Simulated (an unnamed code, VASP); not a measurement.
Two plane-wave programs on BeS

Contents of INCAR:

```
PREC     = Accurate       # precision mode
ENCUT    = 520            # plane-wave cutoff, eV
EDIFF    = 1E-7           # SCF threshold, eV
ISMEAR   = 0              # smearing method
SIGMA    = 0.02           # smearing width, eV
LREAL    = F              # projectors in reciprocal space
LASPH    = T              # aspherical terms in the spheres
NELM     = 100            # most SCF steps
ALGO     = Normal         # electronic algorithm
ISIF     = 2              # what is computed and relaxed
LWAVE    = F              # write WAVECAR
LCHARG   = T              # write CHGCAR
GGA      = PE             # functional
LELF     = T              # ELF
LVHAR    = T            
NBANDS   = 11             # bands
```

KPOINTS

```
regular mesh
0
Gamma
  8 8 8
```

The input POSCAR:

```
BeS
1.0
    0.0000000000      2.4250000000      2.4250000000
    2.4250000000      0.0000000000      2.4250000000
    2.4250000000      2.4250000000      0.0000000000
Be S
1 1
Direct
    0.0039711340      0.0131463918     -0.0064123711
    0.7500000000      0.7500000000      0.7500000000
```

Input for the unnamed code:

```yaml
crystal:
  lattice:
    - [0.0, 2.425, 2.425]
    - [2.425, 0.0, 2.425]
    - [2.425, 2.425, 0.0]
  atoms:
    - { symbol: Be, position: [0.003971134, 0.0131463918, -0.0064123711] }
    - { symbol: S, position: [0.75, 0.75, 0.75] }
basis:
  ecutwfc: 420
kpoints:
  mp_grid: { grid: [8, 8, 8] }
hamiltonian:
  xc: pbe
scf:
  occupations: { method: gaussian, width: 0.02 }
output:
  forces: true
  stress: true
  eigenvalues: true
  populations: true
```

Change from the starting cell: one atom moved.

Alike in both runs: task single point; functional PBE; k mesh 8 × 8 × 8; occupations gaussian, width 0.02 eV; no spin polarisation.

|  | VASP | unnamed code |
| --- | --- | --- |
| version | VASP 6.6.1 | unnamed code |
| potentials or method | VASP PAW PBE potentials, release 64 (Be, S) | scalar-relativistic, plane waves, PAW |
| plane-wave cutoff (eV) | 520 | 420 |
| valence electrons in the cell | 8 | 8 |

The unnamed code gave:

| Quantity | Value |
| --- | --- |
| gap on the k mesh at the Fermi level (eV) | 2.96 |
| least direct gap on the mesh (eV) | 5.46 |
| pressure (GPa) | 1.7 |
| largest component of the traceless stress (GPa) | 1.06 |
| rms of the force components (eV/Å) | 0.224 |

Q: What did VASP give for the same quantities?

A: gap on the k mesh at the Fermi level (eV): 2.97; least direct gap on the mesh (eV): 5.48; pressure (GPa): 1.7; largest component of the traceless stress (GPa): 1.06; rms of the force components (eV/Å): 0.224.

Atom by atom the forces differ by 0.001 eV/Å (rms over components).

A k mesh can miss the band edges.

How long it took:

|  | unnamed code | VASP |
| --- | --- | --- |
| wall time | 22 s | not given |
| run on | 1 thread | 1 core |
| processor | not recorded | Intel Xeon 6975P-C (Granite Rapids) |
| launch command | `dft run input.yaml --threads 1 --pin off --max-ram 1331MiB --backend cpu --events-out ev --progress --plain --runs-dir out` | `mpirun -np 1 vasp_std > vasp.out` |

Each run was timed once on a shared host, so it is rough. A time includes anything else that the run computed. The unnamed code was a development build.
